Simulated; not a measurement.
System: Ni3Pb2S2 (parent space group No. 166, strained and rattled), 7 atoms in the cell.

```
CELL_PARAMETERS angstrom
-2.77196 4.89903 0.09915
-5.52629 0.01018 0.04681
-2.80430 1.70782 4.59788
ATOMIC_POSITIONS crystal
Pb 0.83268 0.13689 0.73085
Pb 0.34634 0.66116 0.19911
Ni 0.83472 0.67528 0.19514
Ni 0.32925 0.15432 0.21570
Ni 0.83648 0.15319 0.21045
S 0.13175 0.45108 0.82669
S 0.55481 0.87897 0.53448
```

The calculation used a development build, PBE, plane waves, PAW datasets (generated soft set 1).

Cutoff 420 eV; k-mesh 3×3×3 Γ-centred; Fermi–Dirac smearing of 0.15 eV; starting moments Ni3 2, Ni4 2, Ni5 2 μB; no spin–orbit coupling.

As given, the pressure is 0.67 GPa.

```tsv
atom	Fx (eV/Å)	Fy (eV/Å)	Fz (eV/Å)	moment (μB)
Pb1	-0.324	-0.143	-1.140	0.00
Pb2	0.273	-0.173	-0.121	0.00
Ni3	0.912	0.598	-0.018	0.00
Ni4	-0.171	-0.495	-0.329	0.00
Ni5	-0.573	0.265	-0.410	0.00
S6	0.011	0.055	2.521	0.00
S7	-0.128	-0.107	-0.503	0.00
```

The cell is scaled to 98 % of its volume at fixed fractional coordinates. What happens?

The pressure increases by 2.018 GPa to 2.683 GPa, a clamped-ion bulk modulus of about 100 GPa at this volume, and the free energy changes by +3.6 meV/atom.

```csv
atom,Fx (eV/Å),Fy (eV/Å),Fz (eV/Å),moment (μB)
Pb1,-0.356,-0.163,-1.237,0.00
Pb2,0.297,-0.185,-0.144,0.00
Ni3,1.000,0.662,-0.019,0.00
Ni4,-0.192,-0.561,-0.361,0.00
Ni5,-0.640,0.295,-0.438,0.00
S6,0.016,0.073,2.456,0.00
S7,-0.126,-0.121,-0.257,0.00
```

The stress includes the program's correction for the finite plane-wave basis.

All starting moments vanished in the run, so it ended non-magnetic; a magnetic state may lie lower. The k-mesh is coarse, so these values belong to this mesh and can lie far from the converged ones. Spin–orbit coupling is left out, which matters for 6p elements such as Tl, Pb and Bi.
